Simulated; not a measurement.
**Structure relaxation of YPt3**

Method: DFT PBE, scalar-relativistic, plane waves, PAW. Cutoff 420 eV, Γ-centred k mesh, Gaussian smearing, no spin polarisation in the final step.

The start is a database structure of YPt3, space group Pm-3m (No. 221).

```
CELL_PARAMETERS angstrom
4.07610 0.00000 0.00000
0.00000 4.07610 0.00000
0.00000 0.00000 4.07610
ATOMIC_POSITIONS crystal
Y 0.00000 0.00000 0.00000
Pt 0.00000 0.50000 0.50000
Pt 0.50000 0.00000 0.50000
Pt 0.50000 0.50000 0.00000
```

Steps on the 4×4×4 mesh (4 atoms). 5 of 5 steps are shown, and the free energy counts from the last. Trial steps that were taken back and renewals of the plane-wave basis can be among the rows.

| step | ΔF (meV/atom) | V (Å³/atom) | P (GPa) |
| --- | --- | --- | --- |
| 1 | 11.4 | 16.93 | 6.37 |
| 2 | 54.4 | 18.99 | -10.92 |
| 3 | 0.5 | 17.63 | -1.01 |
| 4 | 0.2 | 17.53 | -0.08 |
| 5 | 0.0 | 17.53 | -0.08 |

A final relaxation ran on a 12×12×12 mesh. The relaxed crystal, Pm-3m (No. 221):

```cif
data_structure
_symmetry_space_group_name_H-M 'Pm-3m'
_symmetry_Int_Tables_number 221
_cell_length_a 4.1230
_cell_length_b 4.1230
_cell_length_c 4.1230
_cell_angle_alpha 90.000
_cell_angle_beta 90.000
_cell_angle_gamma 90.000
_cell_volume 70.09
loop_
_atom_site_label
_atom_site_type_symbol
_atom_site_symmetry_multiplicity
_atom_site_Wyckoff_symbol
_atom_site_fract_x
_atom_site_fract_y
_atom_site_fract_z
_atom_site_occupancy
Y1 Y 1 a 0.00000 0.00000 0.00000 1
Pt1 Pt 3 c 0.00000 0.50000 0.50000 1
```

```json
{
 "Volume per atom": "17.52 Å³",
 "Density": "15.97 g/cm³",
 "Energy over the elements": "-0.99 eV/atom",
 "Gap on the 12×12×12 mesh": "0 eV (a metal)"
}
```

Formation energies are uncorrected and refer to the elements' standard structures at the same level.

The final run used a 12×12×12 mesh on its 4-atom cell and 0.10 eV smearing. The k mesh leaves about 4 meV/atom of noise in metals. Spin–orbit coupling is left out.

A structure relaxed within its symmetry needn't be a true minimum.

Cost: 3 runs of about 0.87 core-minutes in all, on Intel Xeon 6975P-C (Granite Rapids) (shared hosts).